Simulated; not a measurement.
AlP: changes ranked by their effect on the pressure

```xyz
2
Lattice="0.0000 2.7255 2.7255 2.7255 0.0000 2.7255 2.7255 2.7255 0.0000" Properties=species:S:1:pos:R:3 pbc="T T T"
Al    0.0000    0.0000    0.0000
P     4.0882    4.0882    4.0882
```

Atoms are numbered in the order listed.

The cell is COD entry 9008831, as deposited and not checked against the literature; nothing was relaxed. It is an old determination, and later ones may differ.

Method: DFT, PBE, all-electron LAPW, scalar-relativistic.

The runs use a Γ-centred 12×12×12 k mesh, Fermi–Dirac smearing of 0.03 eV, basis error target 0.5 meV/atom, no spin polarisation.

In this reference run the pressure is 2.7 GPa (positive in compression). Each change below is made alone, on the same k mesh, with fractional coordinates held unless an atom is moved; x, y and z are the Cartesian axes.

Question: One change shifts the pressure by -1.3 GPa. Which?
A. functional pbesol
B. no relativity
C. x and y strained by +3 %, z held
D. volume scaled by 1.025
E. functional r2scan
F. volume scaled by 0.975

Answer: E. The others give: volume scaled by 1.025, -2.2 GPa; no relativity, +0.1 GPa; x and y strained by +3 %, z held, -4.9 GPa; functional pbesol, -1.8 GPa; volume scaled by 0.975, +2.5 GPa.

Timing: 7 timed runs behind this (inputs of 2 atoms) needed 13 to 25 s of wall time each (median 17 s), on one thread of Arm Neoverse V1 or Arm Neoverse V2 (where recorded). Launch command of the longest: `dft run input.yaml --threads 1 --pin off --max-ram 2048MiB --backend cpu --events-out ev --progress --plain --runs-dir out`. Some hosts were shared, and the program was a development build.
